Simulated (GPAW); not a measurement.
# SrO: relaxation of cell and atoms with PBEsol

The system is SrO.

```
Sr O
1.0
     0.00000    2.56630    2.56630
     2.56630    0.00000    2.56630
     2.56630    2.56630    0.00000
Sr O
1 1
Direct
  0.50000 0.50000 0.50000
  0.00000 0.00000 0.00000
```

| Quantity | Value |
| --- | --- |
| Program | GPAW 26.7.0 |
| Task | relaxation of cell and atoms |
| Functional | PBEsol |
| Potentials or basis | PAW data sets generated in the run's folder for this functional |
| Cutoff | 800 eV |
| Basis | pw |
| k mesh | 9 × 9 × 9 |
| Occupations | fermi-dirac, width 0.05 eV |
| Spin | no spin polarisation |
| Target pressure | 20 GPa |
| Maxiter | 150 |
| Optimizer | BFGS |
| Fmax | 0.02 eV/Å |
| Max steps | 60 |
| Target pressure | 20 GPa |
| Convergence | density=1e-05 forces=0.0001 |

```yaml
Relaxed_volume: 14.53 Å³/atom
Relaxed_cell: a = 3.451 Å, b = 3.451 Å, c = 3.451 Å, α = 60.00°, β = 60.00°, γ = 60.00°
Space_group_after_relaxing_to_0.05_Å: Fm-3m (No. 225)
Energy_change_on_relaxing_the_enthalpy_is_what_falls: +130.1 meV/atom
Ionic_steps: 5
Pressure_after_relaxing: 20.0 GPa
Band_gap_on_the_k_mesh: 3.11 eV, direct
```

Step by step:
```tsv
step	energy change (eV)	largest force (eV/Å)	pressure (GPa)	volume (Å³)
1	0.0000	0.0000	0.02	33.80
2	0.0218	0.0000	4.71	32.31
3	0.3266	0.0000	23.13	28.57
4	0.2537	0.0000	19.68	29.11
5	0.2603	0.0000	20.00	29.06
```

Final structure:
```xyz
2
Lattice="0.0000 2.4401 2.4401 2.4401 0.0000 2.4401 2.4401 2.4401 0.0000" Properties=species:S:1:pos:R:3 pbc="T T T"
Sr    2.4401    2.4401    2.4401
O     0.0000    0.0000    0.0000
```

Levels at points of the mesh, in eV from the valence-band top:
```tsv
k point	band 4	band 5	band 6	band 7	band 8	band 9	band 10	band 11	band 12
(0.00, 0.00, 0.00)	-13.16	-13.16	-0.06	-0.06	-0.06	5.02	6.49	6.49	6.49
```

Wall time 65 s on 1 thread of Arm Neoverse V2, with other jobs on the host, peak memory 0.23 GiB.

Caveat: the real-space grid changes only in steps as the cell moves; an odd mesh through Γ misses points on the zone boundary, where band edges often lie.
